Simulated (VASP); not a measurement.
# AlP (F-43m) in VASP: further runs, part 2 of 2

VASP 6.6.1.

### 4 Single point, LDA

This run uses another cell than the first one, of 20.05 Å³/atom, 1.010 times its volume.

File INCAR:

```
SYSTEM = AlP
  ALGO = Normal
  EDIFF = 1E-6
  ENCUT = 500
  GGA_COMPAT = .False.
  ISIF = 2
  ISMEAR = -1
  LASPH = .True.
  LCHARG = .False.
  LREAL = .False.
  LWAVE = .False.
  NBANDS = 11
  NELM = 120
  PREC = Accurate
  SIGMA = 0.05
```

File KPOINTS:

```
k-points
0
Gamma
  8 8 8
  0 0 0
```

File POSCAR:

```
AlP
1.0
    0.0000000000      2.7166156877      2.7166156877
    2.7166156877      0.0000000000      2.7166156877
    2.7166156877      2.7166156877      0.0000000000
P Al
1 1
Direct
    0.7500000000      0.7500000000      0.7500000000
    0.0000000000      0.0000000000      0.0000000000
```

Potentials or basis: VASP PAW LDA potentials, release 64 (P, Al).

On the command line:

```bash
$ cat potpaw_LDA.64/P/POTCAR potpaw_LDA.64/Al/POTCAR > POTCAR
$ mpirun -np 1 vasp_std > vasp.out
```

It took 5.1 s on 1 thread of AMD EPYC 9R45 (Zen 5), shared host; peak memory 0.11 GiB.

The run converged. Its results:

| Property | Result |
| --- | --- |
| Free energy | -11.4122 eV |
| Pressure | 0.1 GPa |
| Band gap on the k mesh | 1.41 eV, indirect (least direct gap 3.24 eV) |

Levels at points of the mesh, in eV from the valence-band top:
| k point | band 2 | band 3 | band 4 | band 5 | band 6 | band 7 |
| --- | --- | --- | --- | --- | --- | --- |
| (0.00, 0.00, 0.00) | 0.00 | 0.00 | 0.00 | 3.24 | 4.49 | 4.49 |
| (0.50, 0.00, 0.00) | -5.65 | -0.78 | -0.78 | 2.72 | 4.74 | 4.74 |
| (0.50, 0.50, 0.00) | -5.40 | -2.15 | -2.15 | 1.41 | 2.33 | 11.01 |

### 5 Single point, PBE

This run uses another cell than the first one, of 20.87 Å³/atom, 1.052 times its volume.

File INCAR:

```
PREC = Accurate ; ENCUT = 500
EDIFF = 1E-6 ; ISMEAR = -1
SIGMA = 0.05 ; LREAL = False
LASPH = True ; NELM = 120
ALGO = Normal ; ISIF = 2
LWAVE = False ; LCHARG = False
GGA = PE ; NBANDS = 11
GGA_COMPAT = False
```

File KPOINTS:

```
regular mesh
0
Gamma
  8 8 8
```

File POSCAR:

```
AlP
1.0
    0.0000000000      2.7531149035      2.7531149035
    2.7531149035      0.0000000000      2.7531149035
    2.7531149035      2.7531149035      0.0000000000
P Al
1 1
Direct
    0.7500000000      0.7500000000      0.7500000000
    0.0000000000      0.0000000000      0.0000000000
```

Potentials or basis: VASP PAW PBE potentials, release 64 (P, Al).

On the command line:

```bash
$ cat potpaw_PBE.64/P/POTCAR potpaw_PBE.64/Al/POTCAR > POTCAR
$ mpirun -np 1 vasp_std > vasp.out
```

Wall time 5.7 s (1 thread of AMD EPYC 9R45 (Zen 5), shared host); peak memory 0.12 GiB.

The run converged. Its results:

```
Free energy            : -10.3768 eV
Pressure               : 0.0 GPa
Band gap on the k mesh : 1.63 eV, indirect (least direct gap 3.09 eV)
```

Levels at points of the mesh, in eV from the valence-band top:
```csv
k point,band 1,band 2,band 3,band 4,band 5,band 6,band 7,band 8
"(0.00, 0.00, 0.00)",-11.36,0.00,0.00,0.00,3.09,4.53,4.53,4.53
"(0.50, 0.00, 0.00)",-9.74,-5.42,-0.75,-0.75,2.72,4.81,4.81,8.20
"(0.50, 0.50, 0.00)",-9.11,-5.22,-2.05,-2.05,1.63,2.47,10.85,10.85
```

### 6 Single point, RPBE

This run uses another cell than the first one, of 21.29 Å³/atom, 1.073 times its volume.

File INCAR:

```
  ALGO = Normal
  EDIFF = 1E-6
  ENCUT = 500
  GGA = RP
  GGA_COMPAT = False
  ISIF = 2
  ISMEAR = -1
  LASPH = True
  LCHARG = True
  LELF = True
  LREAL = False
  LVHAR = True
  LWAVE = False
  NBANDS = 11
  NELM = 120
  PREC = Accurate
  SIGMA = 0.05
```

File KPOINTS:

```
k-points
0
Gamma
  8 8 8
```

File POSCAR:

```
AlP
1.0
    0.0000000000      2.7713810271      2.7713810271
    2.7713810271      0.0000000000      2.7713810271
    2.7713810271      2.7713810271      0.0000000000
P Al
1 1
Direct
    0.7500000000      0.7500000000      0.7500000000
    0.0000000000      0.0000000000      0.0000000000
```

Potentials or basis: VASP PAW PBE potentials, release 64 (P, Al).

On the command line:

```bash
$ cat potpaw_PBE.64/P/POTCAR potpaw_PBE.64/Al/POTCAR > POTCAR
$ mpirun -np 1 vasp_std > vasp.out
```

It took 8.3 s on 1 thread of AMD EPYC 9R45 (Zen 5), shared host; peak memory 0.13 GiB.

The run converged. Its results:

| Quantity | Value |
| --- | --- |
| Free energy | -9.8348 eV |
| Pressure | -0.2 GPa |
| Band gap on the k mesh | 1.75 eV, indirect (least direct gap 3.06 eV) |

Levels at points of the mesh, in eV from the valence-band top:
| k point | band 2 | band 3 | band 4 | band 5 | band 6 | band 7 |
| --- | --- | --- | --- | --- | --- | --- |
| (0.00, 0.00, 0.00) | 0.00 | 0.00 | 0.00 | 3.06 | 4.53 | 4.53 |
| (0.50, 0.00, 0.00) | -5.29 | -0.73 | -0.73 | 2.75 | 4.84 | 4.84 |
| (0.50, 0.50, 0.00) | -5.12 | -2.00 | -2.00 | 1.75 | 2.56 | 10.77 |

Caveat: the PAW data sets were made with another functional, which shifts forces and pressure a little.

### 7 Overview

| level | potentials or basis | cell | gap on the mesh (eV) | pressure (GPa) |
| --- | --- | --- | --- | --- |
| PBEsol | VASP PAW PBE potentials, release 64 (P, Al) | a = 3.829 Å, angles 60.0°, 2 atoms | 1.39 | 2.9 |
| PBE | VASP PAW PBE potentials, release 64 (P, Al) | a = 3.930 Å, angles 60.0°, 2 atoms | 1.68 | -2.2 |
| LDA | VASP PAW LDA potentials, release 64 (P, Al) | a = 3.842 Å, angles 60.0°, 2 atoms | 1.41 | 0.1 |
| PBE | VASP PAW PBE potentials, release 64 (P, Al) | a = 3.893 Å, angles 60.0°, 2 atoms | 1.63 | 0.0 |
| RPBE | VASP PAW PBE potentials, release 64 (P, Al) | a = 3.919 Å, angles 60.0°, 2 atoms | 1.75 | -0.2 |

Alike in all rows: task single point; no spin polarisation; k mesh 8 × 8 × 8; cutoff (eV) 500; smearing fermi-dirac 0.05 eV.

Caveats: the PAW data sets were made with another functional, which shifts forces and pressure a little (some runs).

Absolute energies hang on the potentials; compare differences alone.

### 8 Against experiment

Step 2. A measured gap of AlP is 2.505 eV (indirect; 4.2 K; a printed reference work, data compilation); the calculated 1.39 eV misses it by -1.12 eV. The value is that of PBEsol on a finite k mesh, which can miss the band edges, without temperature or zero-point motion. Semilocal functionals fall short of measured gaps as a rule.

Step 3. Against the measured gap of AlP, 2.505 eV (indirect; 4.2 K; a printed reference work, data compilation), the calculated 1.68 eV is off by -0.83 eV. The value is that of PBE on a finite k mesh, which can miss the band edges, without temperature or zero-point motion. Semilocal functionals fall short of measured gaps as a rule.

Step 4. A measured gap of AlP is 2.505 eV (indirect; 4.2 K; a printed reference work, data compilation); the calculated 1.41 eV misses it by -1.09 eV. The value is that of LDA on a finite k mesh, which can miss the band edges, without temperature or zero-point motion. Semilocal functionals fall short of measured gaps as a rule.

Step 5. Against the measured gap of AlP, 2.505 eV (indirect; 4.2 K; a printed reference work, data compilation), the calculated 1.63 eV is off by -0.88 eV. The value is that of PBE on a finite k mesh, which can miss the band edges, without temperature or zero-point motion. Semilocal functionals fall short of measured gaps as a rule.

Step 6. Measured gap of AlP: 2.505 eV (indirect; 4.2 K; a printed reference work, data compilation). This calculation gives 1.75 eV (-0.75 eV). The value is that of RPBE on a finite k mesh, which can miss the band edges, without temperature or zero-point motion. Semilocal functionals fall short of measured gaps as a rule.
